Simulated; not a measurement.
ZrO2 with fluorine replacing O — gradients around a point defect

Defect: fluorine replacing O, cell charge +1, 24 atoms; a supercell of ZrO2 (fluorite type, Fm-3m) built from an entry of the Crystallography Open Database (COD), with the ions relaxed around the defect (PBE).

Space group F-43m (No. 216); a = 10.1400 Å.

```
site  Wyckoff  site symmetry       x       y       z
 Zr1      16e            .3m  0.3710  0.1290  0.3710
 Zr4      16e            .3m  0.8747  0.8747  0.6253
   F       4a           -43m  0.5000  0.0000  0.5000
 O10      24g           2.mm  0.7500  0.0013  0.7500
 O16       4b           -43m  0.0000  0.5000  0.0000
 O17       4d           -43m  0.7500  0.7500  0.7500
 O18      24f           2.mm  0.0000  0.7556  0.0000
 O24       4c           -43m  0.2500  0.2500  0.2500
```

One atom of each set is listed; the run and its k-mesh use a cell of 24 atoms with edges of 7.17, 7.17, 7.17 Å.

Level of theory: DFT, PBE, plane waves and PAW, scalar-relativistic, 420 eV cutoff, Γ-centred 3×3×3 k-points, Fermi–Dirac smearing 0.01 eV, cell charge +1.

C_Q = eQV_zz/h, which is 24.18 MHz for Q = 1 b and V_zz = 10²¹ V/m²; η = (V_xx − V_yy)/V_zz.

Moments used: Q(91Zr) = -176.0 mb; Q(17O) = -25.58 mb. A dash for C_Q marks nuclei without such a moment.

(1) List the sites by distance from the defect with their parameters.

Results:

(1) The run is not spin-polarised.

| site | atoms alike | distance (Å) | V_zz (10²¹ V/m²) | η | C_Q (MHz) |
| --- | --- | --- | --- | --- | --- |
| F | 1 | 0.00 | 0.00 | – | – |
| Zr1 | 4 | 2.26 | 6.16 | 0.00 | -26.2 |
| O18 | 6 | 2.48 | 0.57 | 0.30 | -0.353 |
| O10 | 6 | 3.59 | -0.79 | 0.04 | 0.486 |
| Zr4 | 4 | 4.20 | -0.73 | 0.00 | 3.11 |
| O17 | 1 | 4.39 | 0.00 | – | 0 |
| O24 | 1 | 4.39 | 0.00 | – | 0 |
| O16 | 1 | 5.07 | 0.00 | – | 0 |

In the pure host every site is cubic and has no gradient, so all of these come from the defect and its images.

The impurity has 4 Zr at 2.26 Å.

The defect repeats with the cell of 24 atoms, so it feels its images. O10, Zr4, O17, O24 and O16 lie about as near to a second image as to the first, so V_zz and η there (zeros too) aren't those beside a lone defect. The relaxation keeps the site symmetry -43m of the start, so the impurity can't leave its site; a start off the site could end lower. This high-symmetry form of ZrO2 is unstable when cold, to shifts of the oxygen columns, towards the tetragonal form. The symmetry of the cell holds that distortion back, wholly or in part, and it would change the field gradients, the more the larger the distortion. A uniform background compensates the cell's charge. Without spin–orbit coupling (the program notes it for Zr) the gradients can shift by some per cent, and by up to a factor of two, as the program warns. The cell keeps the host's lattice, and with the defect in it the PBE pressure is 10 GPa (in a charged cell this depends on the convention for the mean potential).

Time and hardware: a run of the calculation behind this (24 atoms in its input) took 56 s on one thread of Arm Neoverse V1. Command: `dft run input.yaml --threads 1 --pin off --max-ram 2560MiB --backend cpu --events-out ev --progress --plain --runs-dir out`. The machine was shared, so the time is rough. The program was a development build.
